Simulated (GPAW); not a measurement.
Crystal: TbO2.

```
CELL_PARAMETERS angstrom
0.00000 2.61000 2.61000
2.61000 0.00000 2.61000
2.61000 2.61000 0.00000
ATOMIC_POSITIONS crystal
Tb 0.00000 0.00000 0.00000
O 0.75000 0.75000 0.75000
O 0.25000 0.25000 0.25000
```

Base run:

```yaml
Program: GPAW 26.7.0
Functional: r2SCAN
Potentials_or_basis: GPAW PAW data sets (gpaw-data 1.2.1)
Cutoff: 800 eV
Basis: pw
k_mesh: 7 × 7 × 7
Occupations: fermi-dirac, width 0.05 eV
Spin: collinear spin, ferromagnetic start
Starting_moments: "[6.0, 0.0, 0.0] μB"
```

Its results: band gap on the k mesh 0.74 eV, indirect (least direct gap 0.78 eV); pressure 7.8 GPa; net moment 7.00 μB per cell; site moments Tb +6.35; O +0.20 μB.

Question: After a change of settings the same cell gave: band gap on the k mesh 0.73 eV, indirect (least direct gap 0.77 eV); pressure 3.0 GPa; net moment 7.00 μB per cell; site moments Tb +6.35; O +0.20 μB. Which change was it?
A. functional from r2SCAN to LDA; potentials or basis from GPAW PAW data sets (gpaw-data 1.2.1) to the program's PAW data sets (release 1.2.1) made for this functional
B. cutoff from 800 eV to 600 eV; moments at the start from [6.0, 0.0, 0.0] to [7.0, 0.0, 0.0]
C. cutoff from 800 eV to 650 eV; moments at the start from [6.0, 0.0, 0.0] to [7.0, 0.0, 0.0]
D. k mesh from 7 × 7 × 7 to 6 × 6 × 6; hubbard terms from none to Tb f U = 4 eV

Answer: B.

Caveats: one-centre terms of the f shell are cut off; the magnetic or orbital state may not be the lowest; the PAW data sets were made with another functional, which shifts forces and pressure a little; spin-orbit coupling is left out, which moves the levels of the heavy elements; without U or exact exchange the f levels are misplaced, which can close gaps and shift moments and volumes; the mesh misses the band edges, which the band path finds closer together (some runs); the cutoff is short for stress and forces, so pressures can be off by a GPa or more (some runs).

Not every run made on this cell is shown here.

Wall time of the runs with 3 atoms in the input: LDA band structure, 60 s; r2SCAN band structure, 2.6 min; r2SCAN single point (2 runs), 2.5 to 3.8 min each; r2SCAN+U band structure, 3.2 min. They ran on one thread of various AMD EPYC and Arm Neoverse processors. This isn't a like-for-like benchmark. The hosts were shared with other jobs.
